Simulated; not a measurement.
## A run on InGa3N4 that went wrong

Intended: InGa3N4, PBE, plane waves and PAW. The input:

```yaml
crystal:
  lattice:
    - [3.3056061984, 0.0, 0.0]
    - [-1.6528030992, 2.8627389427, 0.0]
    - [0.0, 0.0, 10.825164]
  atoms:
    - { symbol: In, position: [0.0, 0.0, 0.998534] }
    - { symbol: Ga, position: [0.6666666667, 0.3333333333, 0.259491] }
    - { symbol: Ga, position: [0.6666666667, 0.3333333333, 0.738009] }
    - { symbol: Ga, position: [0.0, 0.0, 0.498224] }
    - { symbol: "N", position: [0.6666666667, 0.3333333333, 0.079963] }
    - { symbol: "N", position: [0.6666666667, 0.3333333333, 0.555965] }
    - { symbol: "N", position: [0.0, 0.0, 0.316436] }
    - { symbol: "N", position: [0.0, 0.0, 0.795179] }
basis:
  ecutwfc: 90
kpoints:
  mp_grid: { grid: [12, 12, 4] }
hamiltonian:
  xc: pbe
scf:
  occupations: { method: gaussian, width: 0.02 }
  max_iter: 66
output:
  forces: true
  stress: true
  eigenvalues: true
```

Command:

```bash
dft run input.yaml --threads 2 --pin off --max-ram 5120MiB --backend cpu --events-out ev --progress --plain --runs-dir out
```

From the log (HF is the Harris–Foulkes energy, dr2 the density residual in eV):

```text
Warning: basis.ecutwfc = 90 eV is below the records' recommended 420 eV, and the density's cutoff is lower with it unless basis.ecutrho_ratio is high enough to keep the records' density cutoff: compare with a run at a higher cutoff
Pseudopotential: In, paw, valence charge 13, recommended cutoff 420 eV (normal)
Pseudopotential: Ga, paw, valence charge 13, recommended cutoff 420 eV (normal)
Pseudopotential: N, paw, valence charge 5, recommended cutoff 420 eV (normal)
Crystal: 8 atoms, lattice volume = 102.439 Å³
Basis set: ecut = 90 eV, 215 PW (Γ), exchange–correlation on 24×24×72 points (8 copies of the dense FFT grid, shifted against one another)
Bands: 44, of which v1, the nominal top of the filled ones, is band 36 counted from 1 (35 counted from 0)
Symmetry: 6 space group operations
Space group: P3m1 (ITA 156), of the structure as read, at distance tolerance 4.7e-5 Å
k-points: 69 of 576 (time reversal used)
Initial density: superposition of atomic densities, corrected by the library's trained network
SCF iter   1: HF=-17890.165812 eV  Δρ=1.10e0  dr2=8.66e2
SCF iter   2: HF=-17462.701897 eV  Δρ=4.25e-1  dr2=3.93e2
SCF iter   3: HF=-17383.581645 eV  Δρ=1.22e-1  dr2=3.57e1
automatic band count: iteration 3 solves 43 bands in place of 44: the levels show a gap, and the empty bands left out lie too high to hold charge; the band table lists the bands solved (type scf.n_extra_bands for more)
SCF iter   4: HF=-17377.529419 eV  Δρ=4.96e-2  dr2=6.29e0
automatic band count: iteration 4 solves 44 bands in place of 43: the levels no longer show a gap clear of their residuals, so the SCF keeps every band
   ...
SCF iter  12: HF=-17376.355969 eV  Δρ=3.97e-5  dr2=1.55e-6
SCF iter  13: HF=-17376.355969 eV  Δρ=1.03e-5  dr2=5.29e-7
SCF iter  14: F=-17376.355969 eV  HF=-17376.355969 eV  Δρ=2.03e-6  dr2=4.40e-9
SCF 1 converged in 14 iterations: F = -17376.355969 eV  dr2 = 4.40e-9
SCF converged after 14 iterations
Free energy (F): -17376.355969 eV
E sigma→0 (E₀):  -17376.355948 eV
Entropy (-TS):   -0.000042 eV (-0.005 meV/atom)
Fermi energy:    9.303283 eV
--- Forces (eV/Å), atoms counted from 1 ---
  atom   1  In     0.00000000    -0.00000000     1.55599912
  atom   2  Ga    -0.00000000    -0.00000000    -5.58362754
  atom   3  Ga     0.00000000    -0.00000000     4.25796914
  atom   4  Ga    -0.00000000     0.00000000    -1.54221739
  atom   5  N     -0.00000000     0.00000000    -1.16102037
  atom   6  N     -0.00000000    -0.00000000     0.13447845
  atom   7  N      0.00000000     0.00000000     1.64474706
  atom   8  N      0.00000000     0.00000000     0.69119959
--- Stress (GPa, compression-positive) ---
       -3.430336       0.000000      -0.000000
        0.000000      -3.430336      -0.000000
       -0.000000       0.000000     -44.750318
  P = ⅓ Tr σ = -17.2037 GPa (-172.037 kbar)
```

Task: The run finished without an error. What is wrong all the same?

Result: The fault is a cutoff far under the potentials' need. The plane waves can't represent the pseudo-wavefunctions. The cure is the recommended cutoff.

Mended input, as a difference (which also takes the iteration limit of the reference run):

```diff
 basis:
-  ecutwfc: 90
+  ecutwfc: 420
 scf:
-  max_iter: 66
```

With the mended input the run converges and gives a largest force of 0.061 eV/Å, a pressure of -0.12 GPa. The faulty run's energy lay 139 eV per atom higher.

The mended run took 31 s on 2 threads of Intel(R) Xeon(R) Processor @ 2.50GHz (Skylake/Cascade Lake), with other jobs on the host, peak memory 0.55 GiB.